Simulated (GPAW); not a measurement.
Input of a GPAW 26.7.0 run:

File run.py:

```python
from ase.dft.bandgap import bandgap
from ase.io import read, write
from ase.units import Bohr, GPa
from gpaw import GPAW, PW, setup_paths
from gpaw.elf import elf_from_dft_calculation

setup_paths.insert(0, '.')

atoms = read('InAs.cif')

calc = GPAW(mode=PW(600),
            xc='AM05',
            kpts={'size': (7, 7, 4), 'gamma': True},
            occupations={'name': 'fermi-dirac', 'width': 0.1},
            nbands=31,
            convergence={'density': 1e-05, 'energy': 1e-05},
            maxiter=150,
            txt='gpaw.txt')
atoms.calc = calc
energy = atoms.get_potential_energy()
forces = atoms.get_forces()
stress = atoms.get_stress()
calc.write('gs.gpw')
write('result.traj', atoms)
print(f'Energy: {energy:.6f} eV')
print('Forces (eV/A):')
print(forces.round(4))
print('Stress (GPa):', (stress / GPa).round(3))
print('Fermi level:', round(calc.get_fermi_level(), 4), 'eV')
print(f'Gap: {bandgap(calc)[0]:.4f} eV, direct: {bandgap(calc, direct=True)[0]:.4f} eV')

# fields on the real-space grid
write('density.cube', atoms, data=calc.get_pseudo_density() * Bohr**3)
write('potential.cube', atoms, data=calc.get_electrostatic_potential())
write('elf.cube', atoms, data=elf_from_dft_calculation(calc).data)
```

The input InAs.cif:

```cif
data_InAs
_cell_length_a 4.31139970
_cell_length_b 4.31139970
_cell_length_c 7.08878558
_cell_angle_alpha 90.00000000
_cell_angle_beta 90.00000000
_cell_angle_gamma 120.00000000
_space_group_name_H-M_alt 'P6_3mc'
_space_group_name_Hall 'P 6c -2c'
_space_group_IT_number 186
loop_
_space_group_symop_operation_xyz
'x,y,z'
'x-y,x,z+1/2'
'-y,x-y,z'
'-x,-y,z+1/2'
'-x+y,-x,z'
'y,-x+y,z+1/2'
'y,x,z+1/2'
'x,x-y,z'
'x-y,-y,z+1/2'
'-y,-x,z'
'-x,-x+y,z+1/2'
'-x+y,y,z'
loop_
_atom_site_label
_atom_site_type_symbol
_atom_site_symmetry_multiplicity
_atom_site_Wyckoff_symbol
_atom_site_fract_x
_atom_site_fract_y
_atom_site_fract_z
_atom_site_occupancy
In1 In 2 b 0.3333333333 0.6666666667 0.0005881400 1
As1 As 2 b 0.3333333333 0.6666666667 0.3749118600 1
```

Potentials or basis: PAW data sets generated in the run's folder for this functional, pw.

Run with:

```sh
$ gpaw-setup -f AM05 As In
$ OMP_NUM_THREADS=1 python run.py
```

**Question.** Predict the band gap on the k mesh.

**Answer.** None (metal or under the smearing width).

**Question.** Predict the pressure.

**Answer.** -0.5 GPa.

Stress tensor (GPa, compression positive):
```
-0.46  0.00  0.00
 0.00 -0.46  0.00
 0.00  0.00 -0.58
```

Caveat: this crystal is a semiconductor, whose small gap the functional closes, so the metal is an error of the method.

Time and hardware: the GPAW run behind this (4 atoms in its input) needed 49 s on one thread of Arm Neoverse V2. The host was shared with other jobs, which can slow a run.
